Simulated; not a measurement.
# CrAgSe₂

The computed numbers are results of PBE, scalar-relativistic (collinear spin) in a plane-wave PAW code at 420 eV, 10×10×10 k-mesh, Gaussian smearing of 0.05 eV; PAW files: the program's generated set soft_2.

```xyz
4
Lattice="1.8770 1.0837 7.0277 -1.8770 1.0837 7.0277 0.0000 -2.1674 7.0277" Properties=species:S:1:pos:R:3 pbc="T T T"
Cr    0.0000    0.0000   -0.0963
Ag    0.0000    0.0000    3.0766
Se    0.0000    0.0000    5.6276
Se    0.0000    0.0000   15.3634
```

The chain of runs began from a cell as deposited in COD, expanded in volume.

Magnetic state: ferromagnetic, site spin moments Cr 2.83; Se -0.09, -0.05 μB.

Cell and atoms are those of this level's equilibrium.

Path: Γ–T–H2 | H0–L–Γ–S0 | S2–F–Γ, with Γ = (0.000, 0.000, 0.000), T = (-0.500, -0.500, -0.500), H2 = (-0.500, -0.183, -0.817), H0 = (-0.183, 0.183, -0.500), L = (0.000, 0.000, -0.500), S0 = (0.000, 0.341, -0.341), S2 = (-0.341, 0.000, -0.659), F = (-0.500, 0.000, -0.500) in reciprocal vectors of the calculation's cell.

Task: Is it a metal or an insulator, and if it has a gap, where are the band edges on this path?

Result: An insulator with a gap of 0.53 eV on the path, the valence band topping between Γ and S0 and the conduction band bottoming between Γ and S0; the smallest direct gap is 0.86 eV.

Levels between -5 and 3 eV from the Fermi level at the path's named points:
| point | spin | below E_F (eV) | above E_F (eV) |
| --- | --- | --- | --- |
| Γ | up | -4.57 -4.23 -4.23 -3.86 -3.86 -3.30 -3.30 -1.57 -1.57 -1.36 -0.99 -0.18 -0.18 | 1.30 1.91 1.91 |
| Γ | down | -4.55 -4.21 -4.21 -3.85 -3.85 -2.57 -2.57 -1.09 -0.23 -0.23 | 1.03 1.20 1.20 1.92 |
| T | up | -4.33 -4.33 -3.86 -3.86 -3.80 -3.62 -3.08 -3.08 -1.55 -1.55 -0.72 -0.51 -0.51 | 2.09 2.09 |
| T | down | -4.27 -4.27 -3.85 -3.85 -3.66 -3.43 -2.33 -2.33 -0.57 -0.57 | 1.21 1.21 1.82 |
| H2 and H0 | up | -4.84 -4.45 -4.07 -3.91 -3.67 -3.19 -2.90 -2.31 -2.06 -1.45 -0.91 -0.89 | 0.75 1.25 |
| H2 and H0 | down | -4.71 -4.34 -3.96 -3.86 -3.57 -2.99 -2.73 -1.95 -1.68 | 1.42 1.83 1.93 2.03 2.61 |
| L | up | -4.79 -4.40 -4.07 -3.59 -3.48 -3.06 -2.81 -2.18 -1.69 -1.48 -1.24 -1.11 | 0.83 1.51 |
| L | down | -4.94 -4.68 -4.39 -4.01 -3.48 -3.46 -2.48 -2.45 -2.12 -1.63 | 0.90 1.84 1.89 2.40 2.80 |
| S0 and S2 | up | -4.84 -4.39 -4.11 -3.92 -3.69 -3.10 -2.97 -2.30 -2.09 -1.46 -0.91 -0.87 | 0.72 1.23 |
| S0 and S2 | down | -4.72 -4.28 -3.98 -3.87 -3.60 -2.88 -2.82 -1.95 -1.71 | 1.42 1.88 1.91 2.00 2.60 |
| F | up | -4.50 -4.45 -4.33 -3.48 -3.37 -2.84 -2.66 -2.22 -1.81 -1.36 -1.24 -1.14 | 1.53 1.95 2.29 2.85 |
| F | down | -4.97 -4.46 -4.39 -4.30 -3.48 -3.23 -2.29 -2.25 -1.90 -1.67 | 0.63 1.88 1.96 2.71 2.87 |

The run wasn't fully tested for a lower electronic state. Site moments are of spin, integrated over atomic spheres. The relaxed cell is 4 % larger in volume than the cell of this structure in the Crystallography Open Database (20.66 Å³/atom, 1973).

The run behind this (4 atoms in its input, 2 SCF iterations) took 88 s (wall time) on 4 threads of Arm Neoverse V2, with a peak memory of 1.8 GiB. Command: `dft run input.yaml --threads 4 --pin off --max-ram 7168MiB --backend cpu --events-out ev --progress --plain --runs-dir out`. The host was shared, and the program was a development build.
